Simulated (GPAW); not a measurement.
Runs of GPAW 26.7.0 on Si. The structure is hexagonal, space group P6/mmm (No. 191). Conventional cell: a = 2.621 Å, b = 2.621 Å, c = 2.466 Å, α = 90.00°, β = 90.00°, γ = 120.00°. Si (site symmetry 6/mmm) is surrounded by 8 Si at 2.47 to 2.62 Å. This isn't the form of Si at room conditions, which is diamond.

```csv
task,level,potentials or basis,cell,eigensolver,band path,band points,optimizer,fmax,gap on the mesh (eV),pressure (GPa),relaxed volume (Å³/atom)
band structure,BLYP,"PAW data sets generated in the run's folder for this functional, pw",as given,davidson,"GMKGALHA,LM,KH",80,-,-,-,10.7,-
relaxation of cell and atoms,BLYP,"PAW data sets generated in the run's folder for this functional, pw",relaxed,davidson,-,-,FIRE,0.01 eV/Å,none,0.0,16.35
relaxation of cell and atoms,PBEsol,"PAW data sets generated in the run's folder for this functional, pw",relaxed to 2 GPa,-,-,-,BFGS,0.02 eV/Å,none,2.0,-
relaxation of cell and atoms,PBEsol,"PAW data sets generated in the run's folder for this functional, pw",relaxed,-,-,-,BFGS,0.02 eV/Å,none,-0.1,14.79
relaxation of cell and atoms,RPBE+D4,"the program's PAW data sets (release 1.2.1) made for this functional, pw",relaxed,-,-,-,FIRE,0.02 eV/Å,none,-0.1,14.15
relaxation of cell and atoms,PBEsol,"PAW data sets generated in the run's folder for this functional, pw",relaxed to 30 GPa,-,-,-,BFGS,0.02 eV/Å,none,30.0,-
relaxation of cell and atoms,PBEsol,"PAW data sets generated in the run's folder for this functional, pw",relaxed to 10 GPa,-,-,-,BFGS,0.02 eV/Å,none,10.0,-
relaxation of cell and atoms,PBEsol,"PAW data sets generated in the run's folder for this functional, pw",relaxed to 20 GPa,-,-,-,BFGS,0.02 eV/Å,none,20.0,-
relaxation of cell and atoms,RPBE+D3(BJ),"the program's PAW data sets (release 1.2.1) made for this functional, pw",relaxed,-,-,-,BFGS,0.05 eV/Å,none,-0.2,12.65
relaxation of cell and atoms,PBEsol+D4,"PAW data sets generated in the run's folder for this functional, pw",relaxed,-,-,-,LBFGS,0.02 eV/Å,none,0.0,(a)
relaxation of cell and atoms,revPBE,"the program's PAW data sets (release 1.2.1) made for this functional, pw",relaxed,-,-,-,LBFGS,0.01 eV/Å,none,0.0,(b)
relaxation of cell and atoms,PBEsol,"PAW data sets generated in the run's folder for this functional, pw",relaxed to 5 GPa,-,-,-,BFGS,0.02 eV/Å,none,5.2,-
```

Alike in all rows: no spin polarisation; k mesh 12 × 12 × 11; cutoff (eV) 600; smearing fermi-dirac 0.05 eV.

Fill in the values left out.

(a) 14.46; (b) 15.26.

Caveats: the real-space grid changes only in steps as the cell moves (some runs); pairwise dispersion overbinds metals, which lowers pressure and volume (some runs); the volume moved by over 15 % at a fixed basis, so the end points are rough (some runs).

A gap of «none» marks a metal or a gap under the smearing width.

Runs at the PBE level aren't shown here.

Wall-clock times: BLYP band structure, 8.5 s; PBEsol+D4 cell relaxation, 19 s; RPBE+D3(BJ) cell relaxation, 21 s; revPBE cell relaxation, 24 s; PBEsol cell relaxation (6 runs), 22 to 34 s each; RPBE+D4 cell relaxation, 50 s; BLYP cell relaxation, 87 s. They ran on one thread of Arm Neoverse V1 or Arm Neoverse V2. The times give a sense of scale, and aren't a controlled comparison. The hosts were shared with other jobs.
